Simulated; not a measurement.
## NaTl: pressure against volume

NaTl, Fd-3m, a = 7.678 Å. The structure is a COD entry; whether it is the stable form wasn't checked. The program: PBE, PAW, 420 eV, Γ-centred 10×10×10 mesh on 4 atoms, Gaussian smearing 0.10 eV; no spin polarisation. Symmetry fixes shape and atoms, so the cell is only scaled; pressure is positive in compression.

| V (Å³/atom) | P (GPa) |
| --- | --- |
| 24.898 | ? |
| 25.747 | 2.14 |
| 26.596 | 1.29 |
| 27.445 | 0.59 |
| 28.293 | 0.00 |
| 29.142 | -0.49 |
| 29.991 | -0.91 |
| 31.123 | -1.36 |

Problem. Take V0 = 28.293 Å³/atom, fit the third-order Birch–Murnaghan form to the other rows, and predict the missing pressure.

Solution. With the Eulerian strain f = ½[(V0/V)^(2/3) − 1] and y = P/[3f(1 + 2f)^(5/2)], the form is the line y = B0 + 1.5 B0 (B0′ − 4) f. Rows (f, y): 0.03244, 18.79; 0.02105, 18.43; 0.01025, 18.24; -0.00976, 17.58; -0.01906, 17.54; -0.03079, 17.26. Means f = 0.0006883, y = 17.973; Σ(Δf)² = 0.003004, ΣΔfΔy = 0.07290; the slope is their ratio. y = 17.96 + 24.27 f GPa, so B0 = 18.0 GPa and B0′ = 4 + 2 × (24.27)/(3 × 17.96) = 4.90. At V = 24.898, f = 0.04448, y = 19.040 and P = 3.14 GPa. The run gave 3.17 GPa, so the fit is 0.03 GPa too low, a small miss on the scale of the series.

Spin–orbit coupling is left out, which can shift energies with elements as heavy as these.

Cost: 8 runs of about 2.5 core-minutes in all, on Intel Xeon Processor @ 2.50GHz (Skylake/Cascade Lake) (shared hosts).